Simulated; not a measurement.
MoN (space group P6_3/mmc) relaxed with several functionals (plane waves to 420 eV, scalar-relativistic PAW, no spin-orbit coupling, symmetry kept). The database cell has 10.18 Å³/atom; its temperature or method isn't stated, so the comparison with it is no error of the functional. No moments.

```json
{"functional": "PBE", "conventional cell": "a = 2.859 Å, b = 2.859 Å, c = 5.685 Å, α = 90.00°, β = 90.00°, γ = 120.00°", "V (Å³/atom)": "10.06", "against the database cell (%)": "-1.2", "gap on mesh (eV)": "0.00", "largest moment (μB)": "0.00"}
{"functional": "PBEsol", "conventional cell": "a = 2.831 Å, b = 2.831 Å, c = 5.638 Å, α = 90.00°, β = 90.00°, γ = 120.00°", "V (Å³/atom)": "9.78", "against the database cell (%)": "-3.9", "gap on mesh (eV)": "0.00", "largest moment (μB)": "0.00"}
{"functional": "PBE+D3(BJ)", "conventional cell": "a = 2.835 Å, b = 2.835 Å, c = 5.656 Å, α = 90.00°, β = 90.00°, γ = 120.00°", "V (Å³/atom)": "9.84", "against the database cell (%)": "-3.3", "gap on mesh (eV)": "0.00", "largest moment (μB)": "0.00"}
```

Cost: 3 runs of about 1.7 core-minutes in all, on Intel Xeon 6975P-C (Granite Rapids) (shared hosts).